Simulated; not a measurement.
BiF3, DFT, LDA, all-electron LAPW, scalar-relativistic, run on 1 thread of Arm Neoverse V2 on a shared host.

The cell comes from COD entry 7202529, which wasn't checked; take it as a given geometry. The listed cell was then made from it by scaling, straining or moving an atom.

Command: `dft run input.yaml --threads 1 --pin off --max-ram 4096MiB --backend cpu --events-out ev --progress --plain --runs-dir out`

```yaml
crystal:
  lattice:
    - [0.0, 2.89265, 2.8637235]
    - [2.89265, 0.0, 2.8637235]
    - [2.89265, 2.89265, 0.0]
  atoms:
    - { symbol: Bi, position: [0.0, 0.0, 0.0] }
    - { symbol: F, position: [0.5, 0.5, 0.5] }
    - { symbol: F, position: [0.25, 0.25, 0.25] }
    - { symbol: F, position: [0.75, 0.75, 0.75] }
kpoints:
  mp_grid: { grid: [8, 8, 8] }
  band_path:
    path:
      - [0.0, 0.0, 0.0]
      - [0.0, 0.5, 0.5]
      - [0.25, 0.75, 0.5]
      - [0.0, 0.5, 0.0]
      - [0.0, 0.0, 0.0]
      - [0.5, 0.5, 0.0]
      - [0.3775380063, 0.6224619937, 0.0]
      - [-0.3775380063, 0.3775380063, 0.0]
      - [0.0, 0.0, 0.0]
    npoints: 5
scf:
  occupations: { method: fermi_dirac, width: 0.01 }
hamiltonian:
  xc: lda
  pseudopotentials: { kind: all_electron, lapw: { basis_error: 0.0005 } }
output:
  forces: true
  stress: true
  eigenvalues: true
```

Question: How large is the problem that the program sets up?

Answer: 59 irreducible k-points, 537 plane waves at Γ, 41 bands.

Question: About how long does it take, and how much memory does it use?

Answer: 47 s of wall time for 9 SCF iterations, with a peak of 0.53 GiB. Times on shared machines scatter by tens of per cent.
